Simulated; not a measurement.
**Structures of BAs: which is lowest?**

Plane-wave DFT with scalar-relativistic PAW potentials, cutoff 420 eV, Γ-centred meshes chosen by cell and gap, Gaussian smearing with energies taken to zero width. Every cell was relaxed (cell and atoms) in a run of its own, within the symmetry of its start. Functional: PBEsol.

Relaxed structures (starts from databases or built by putting these elements on another compound's sites):
A. F-43m, 2 atoms in the computed cell, a = 4.768 Å; sites (symmetry × multiplicity) B -43m × 4, As -43m × 4; start: database
B. P6_3mc, 4 atoms in the computed cell, a = 3.354 Å, c = 5.554 Å; sites (symmetry × multiplicity) B 3m. × 2, As 3m. × 2; start: database

**Question.** Rank them by energy. Could pressure change the order?

**Answer.**
| structure | group | E − E(lowest) (meV/atom) | V (Å³/atom) | gap on mesh (eV) |
| --- | --- | --- | --- | --- |
| A | F-43m | 0.0 | 13.55 | 1.08 |
| B | P6_3mc | 7.4 | 13.53 | 1.02 |

A is lowest, 7 meV/atom under B. The two lowest differ in volume by under 3 %, too little for a first-order estimate of what pressure does to that pair (other pairs aren't weighed here); with rigid cells even 3 % in favour of the higher one would need about 3 GPa. Other structures may lie lower than all of these, and vibrations aren't counted.

Cost: of two timed runs behind this (PBEsol cell relaxation; inputs of 2 to 4 atoms), the shorter took 3.8 s of wall time and the longer 15 s, on 2 to 4 threads of Arm Neoverse V1 or Arm Neoverse V2. Launch command of the longer: `dft run input.yaml --threads 4 --pin off --max-ram 9216MiB --backend cpu --events-out ev --progress --plain --runs-dir out`. The hosts were shared, so the times are rough. The program was a development build.
